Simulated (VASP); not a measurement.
Input of a VASP 6.6.1 run:

INCAR

```
SYSTEM = InTe
PREC     = Accurate       ! precision mode
ENCUT    = 520            ! plane-wave cutoff, eV
EDIFF    = 1E-6           ! SCF threshold, eV
ISMEAR   = -1             ! smearing method
SIGMA    = 0.05           ! smearing width, eV
LREAL    = .False.        ! projectors in reciprocal space
LASPH    = .True.         ! aspherical terms in the spheres
NELM     = 100            ! most SCF steps
ALGO     = Normal         ! electronic algorithm
ISIF     = 2              ! what is computed and relaxed
LWAVE    = .False.        ! write WAVECAR
LCHARG   = .False.        ! write CHGCAR
LNONCOLLINEAR= .True.         ! non-collinear magnetism
MAGMOM   = 0 0 0 0 0 0    ! initial moments
LORBIT   = 11             ! projections on sites
LSORBIT  = .True.         ! spin-orbit coupling
GGA_COMPAT= .False.      
METAGGA  = R2SCAN         ! meta-GGA
LMIXTAU  = .True.
```

File KPOINTS:

```
Automatic mesh
0
Gamma
  6 6 6
  0 0 0
```

The input POSCAR:

```
InTe
1.0
    0.0000000000      3.0800000000      3.0800000000
    3.0800000000      0.0000000000      3.0800000000
    3.0800000000      3.0800000000      0.0000000000
Te In
1 1
Direct
    0.5000000000      0.5000000000      0.5000000000
    0.0000000000      0.0000000000      0.0000000000
```

Contents of KPOINTS_OPT:

```
path GXWKGLUWLK,UX
20
line-mode
reciprocal
 0.0000000000  0.0000000000  0.0000000000  G
 0.5000000000  0.0000000000  0.5000000000  X

 0.5000000000  0.0000000000  0.5000000000  X
 0.5000000000  0.2500000000  0.7500000000  W

 0.5000000000  0.2500000000  0.7500000000  W
 0.3750000000  0.3750000000  0.7500000000  K

 0.3750000000  0.3750000000  0.7500000000  K
 0.0000000000  0.0000000000  0.0000000000  G

 0.0000000000  0.0000000000  0.0000000000  G
 0.5000000000  0.5000000000  0.5000000000  L

 0.5000000000  0.5000000000  0.5000000000  L
 0.6250000000  0.2500000000  0.6250000000  U

 0.6250000000  0.2500000000  0.6250000000  U
 0.5000000000  0.2500000000  0.7500000000  W

 0.5000000000  0.2500000000  0.7500000000  W
 0.5000000000  0.5000000000  0.5000000000  L

 0.5000000000  0.5000000000  0.5000000000  L
 0.3750000000  0.3750000000  0.7500000000  K

 0.6250000000  0.2500000000  0.6250000000  U
 0.5000000000  0.0000000000  0.5000000000  X
```

Potentials or basis: VASP PAW PBE potentials, release 64 (Te, In_d).

The run is started by

```console
$ cat potpaw_PBE.64/Te/POTCAR potpaw_PBE.64/In_d/POTCAR > POTCAR
$ mpirun -np 1 vasp_ncl > vasp.out
```

Task: Predict the pressure.

Result: 1.8 GPa.

Caveat: the PAW data sets were made with another functional, which shifts forces and pressure a little.

Cost: the r2SCAN band structure with spin-orbit coupling behind this (2 atoms in its input) needed 21 min of wall time on one MPI rank of Intel Xeon Platinum 8488C (Sapphire Rapids). The host was shared, so the time is rough.
